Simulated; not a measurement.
## Property card for CdCu₂GeSe₄

The calculation used DFT PBEsol, scalar-relativistic, plane waves, PAW.

Cutoff 420 eV; k points 10×10×10 on the computed 8-atom cell (Γ-centred); Gaussian smearing, width 0.10 eV; no spin polarisation.

The structure is relaxed at this level of theory with its symmetry kept. Whether it is the stable form of this composition wasn't checked.

```
Cd Cu Ge Se
1.0
    -2.86509    2.86509    5.51126
     2.86509   -2.86509    5.51126
     2.86509    2.86509   -5.51126
Cd Cu Ge Se
1 2 1 4
Direct
  0.00000 0.00000 0.00000
  0.25000 0.75000 0.50000
  0.75000 0.25000 0.50000
  0.50000 0.50000 0.00000
  0.40421 0.40421 0.53440
  0.59579 0.13019 0.00000
  0.86981 0.86981 0.46560
  0.13019 0.59579 0.00000
```

| Item | Value |
| --- | --- |
| Space group | I-42m (No. 121) |
| Volume per atom | 22.62 Å³ |
| Formation energy from the elements' standard states (uncorrected) | -0.316 eV/atom |
| Kohn–Sham band gap | zero, with almost no states at the Fermi level |
| Density of states at the Fermi level | 0.00 states/eV per cell (so small that it hangs on the mesh: a semimetal, or crossings between mesh points) |
| Löwdin character within 0.5 eV of the Fermi level | Se 4p 54 %, Cu 3d 33 % |
| Bader charges (e) | Cd (1 in the cell) 0.67, Cu (2 in the cell) 0.33, Ge (1 in the cell) 0.86, Se (4 in the cell) -0.55 |

A ferromagnetic start lost its moments in a first run, so spin was left out; other magnetic orders weren't tried.

Cost: 1 run of about 14 core-minutes, on Intel Xeon Platinum 8259CL (Skylake/Cascade Lake) (shared hosts).